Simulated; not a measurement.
# TiPt: one crystal by all-electron and frozen-core methods

Aim: solve TiPt at one geometry with all-electron LAPW, frozen-core PAW and datasets made for this crystal, and see where they agree.

Computed with an electronic-structure code (DFT PBEsol, scalar-relativistic, unless a step's input says otherwise).

### Step 1. The starting structure

Symmetry: Pm-3m, No. 221, cubic system. Conventional cell: a = 3.192 Å, b = 3.192 Å, c = 3.192 Å, α = 90.00°, β = 90.00°, γ = 90.00°. Around Ti (site symmetry m-3m) lie 8 Pt at 2.76 Å. Pt (site symmetry m-3m) has 8 Ti at 2.76 Å as nearest neighbours.

Coordinates:

```
CELL_PARAMETERS angstrom
3.19200 0.00000 0.00000
0.00000 3.19200 0.00000
0.00000 0.00000 3.19200
ATOMIC_POSITIONS crystal
Ti 0.50000 0.50000 0.50000
Pt 0.00000 0.00000 0.00000
```

The geometry is a database entry used as it stands. It may stem from high pressure or temperature, or be incomplete, so it serves as a test cell.

Atoms are numbered in the order of the input: Ti1, Pt2.

### Step 2. All-electron LAPW

input.yaml

```yaml
crystal:
  lattice:
    - [3.192, 0.0, 0.0]
    - [0.0, 3.192, 0.0]
    - [0.0, 0.0, 3.192]
  atoms:
    - { symbol: Ti, position: [0.5, 0.5, 0.5] }
    - { symbol: Pt, position: [0.0, 0.0, 0.0] }
kpoints:
  mp_grid: { grid: [10, 10, 10] }
  band_path:
    path:
      - [0.0, 0.0, 0.0]
      - [0.0, 0.5, 0.0]
      - [0.5, 0.5, 0.0]
      - [0.0, 0.0, 0.0]
      - [0.5, 0.5, 0.5]
      - [0.0, 0.5, 0.0]
      - [0.5, 0.5, 0.5]
      - [0.5, 0.5, 0.0]
    npoints: 14
scf:
  occupations: { method: fermi_dirac, width: 0.05 }
hamiltonian:
  xc: pbesol
  pseudopotentials: { kind: all_electron, lapw: { basis_error: 0.0005 } }
output:
  forces: true
  stress: true
  eigenvalues: true
  populations: true
  dos: { projected: true, de: 0.2, e_range: [-14, 8] }
```

Command:

```
dft run input.yaml --threads 1 --pin off --max-ram 3072MiB --backend cpu --events-out ev --progress --plain --runs-dir out
```

### Step 3. Frozen-core PAW

input.yaml: that of step 2 with these lines changed.

```diff
@@ -25,3 +25,3 @@
   xc: pbesol
-  pseudopotentials: { kind: all_electron, lapw: { basis_error: 0.0005 } }
+  pseudopotentials: { kind: paw }
 output:
@@ -30,3 +30,9 @@
   eigenvalues: true
+  efg: { contact_densities: true }
   populations: true
+  bader: true
   dos: { projected: true, de: 0.2, e_range: [-14, 8] }
+  write_density: true
+  write_potential: true
+  elf: true
+  volumetric_format: npy
```

### Step 4. Datasets made for this crystal

input.yaml: that of step 3 with these lines changed.

```diff
@@ -20,3 +20,3 @@
       - [0.5, 0.5, 0.0]
-    npoints: 14
+    npoints: 8
 scf:
@@ -25,3 +25,3 @@
   xc: pbesol
-  pseudopotentials: { kind: paw }
+  pseudopotentials: { kind: all_electron, datasets: crystal }
 output:
@@ -31,8 +31 @@
   efg: { contact_densities: true }
-  populations: true
-  bader: true
-  dos: { projected: true, de: 0.2, e_range: [-14, 8] }
-  write_density: true
-  write_potential: true
-  elf: true
-  volumetric_format: npy
```

(Steps that only read results are left out.)

What does the calculation give? Wanted: pressure; gap; Bader charges.

The runs gave:

| quantity | value |
| --- | --- |
| pressure | LAPW -8.78, PAW -8.77, crystal datasets -8.78 GPa |
| gap (LAPW) | none |
| Bader charges (PAW) | Ti1 +1.45, Pt2 -1.45 e |

**Reading.** At this geometry the cell is under tension of 8.8 GPa, so it would shrink if let go. Bands cross the Fermi level: the crystal is a metal at this level. Within 0.3 eV of the Fermi level the largest projected share is Ti 3d (73 %). The projection holds only the free atom's occupied shells (Ti 4s, Ti 3d, Pt 6s, Pt 5d in this range). PAW lies +0.01 GPa from LAPW in pressure. The price, with the outputs that each input asks for: 34 s for LAPW against 13 s for PAW, about 2.6 to one. Spin-orbit coupling is left out, though the cell holds Pt; in elements this heavy it can shift bands and gaps by tenths of an eV.

Timing: 3 timed runs behind this (inputs of 2 atoms) took 13 to 34 s of wall time each, on one thread of Arm Neoverse V2. The hosts were shared with other jobs. The program was a development build.
